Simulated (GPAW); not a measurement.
CoPd3:

```
Pd Co
1.0
     3.85037    0.00000    0.00000
     0.00000    3.85037    0.00000
     0.00000    0.00000    3.85037
Pd Co
3 1
Direct
  0.50000 0.50000 0.00000
  0.50000 0.00000 0.50000
  0.00000 0.50000 0.50000
  0.00000 0.00000 0.00000
```

The cell comes from a database or a generator and needn't be the stable form of this composition.

Base run:

```yaml
Program: GPAW 26.7.0
Functional: PBEsol
Potentials_or_basis: PAW data sets generated in the run's folder for this functional
Cutoff: 600 eV
Basis: pw
k_mesh: 6 × 6 × 6
Occupations: fermi-dirac, width 0.05 eV
Spin: collinear spin, ferromagnetic start
Starting_moments: "[0.0, 0.0, 0.0, 2.0] μB"
Hubbard_terms: Co d U = 3 eV
```

Its results: pressure -2.0 GPa; net moment 2.86 μB per cell; site moments Pd +0.17; Co +2.36 μB.

Task: After a change of settings the same cell gave: pressure -0.3 GPa; net moment 3.00 μB per cell; site moments Pd +0.17; Co +2.47 μB. Which change was it?
A. hubbard terms from Co d U = 3 eV to none; band points from 100 to 80
B. k mesh from 6 × 6 × 6 to 7 × 7 × 7; hubbard terms from Co d U = 3 eV to none
C. hubbard terms from Co d U = 3 eV to Co d U = 2 eV
D. hubbard terms from Co d U = 3 eV to Co d U = 4 eV

Result: D.

Caveats: the U is typed as a test and isn't derived for this compound.

Not every run made on this cell is shown here.

Wall time of the runs with 4 atoms in the input: PBEsol single point, 2.1 min; PBEsol band structure, 5.4 min; PBEsol+U band structure (4 runs), 6.8 to 7.3 min each. They ran on one thread of Arm Neoverse V2. The times give a sense of scale, and aren't a controlled comparison. The hosts were shared, so the times are rough.
